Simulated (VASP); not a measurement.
Wanted: the native input for a VASP 6.6.1 run.

```yaml
Task: single point
Functional: PBE
Potentials_or_basis: VASP PAW PBE potentials, release 64 (Ni, Ge_d)
Cutoff: 520 eV
k_mesh: 6 × 6 × 6
Occupations: gaussian, width 0.1 eV
Spin: no spin polarisation
Dipole_correction: no
Further_INCAR_settings: ALGO = Normal; EDIFF = 1e-07; NBANDS = 30
```

The structure of Ni3Ge lies in POSCAR:

```
Ni3Ge
1.0
    3.5303340000      0.0000000000      0.0000000000
    0.0000000000      3.5303340000      0.0000000000
    0.0000000000      0.0000000000      3.5303340000
Ni Ge
3 1
Direct
    0.5000000000      0.0000000000      0.5000000000
    0.0000000000      0.5000000000      0.5000000000
    0.5000000000      0.5000000000      0.0000000000
    0.0000000000      0.0000000000      0.0000000000
```

The cell comes from a database or a generator and needn't be the stable form of this composition.

One way to write it, as run:

INCAR

```
SYSTEM = Ni3Ge
ALGO     = Normal         ! electronic algorithm
EDIFF    = 1E-7           ! SCF threshold, eV
ENCUT    = 520            ! plane-wave cutoff, eV
GGA      = PE             ! functional
ISIF     = 2              ! what is computed and relaxed
ISMEAR   = 0              ! smearing method
LASPH    = .True.         ! aspherical terms in the spheres
LCHARG   = .False.        ! write CHGCAR
LREAL    = .False.        ! projectors in reciprocal space
LWAVE    = .False.        ! write WAVECAR
NBANDS   = 30             ! bands
NELM     = 100            ! most SCF steps
PREC     = Accurate       ! precision mode
SIGMA    = 0.1            ! smearing width, eV
```

KPOINTS

```
k-points
0
Gamma
  6 6 6
  0 0 0
```

Potentials or basis: VASP PAW PBE potentials, release 64 (Ni, Ge_d).

Run with:

```sh
$ cat potpaw_PBE.64/Ni/POTCAR potpaw_PBE.64/Ge_d/POTCAR > POTCAR
$ mpirun -np 1 vasp_std > vasp.out
```

It gave:

The pressure is 8.6 GPa and the band gap on the k mesh is none (metal or under the smearing width).

It took 18 s on 1 thread of AMD EPYC 9R14 (Zen 4) (shared host), peak memory 0.13 GiB.
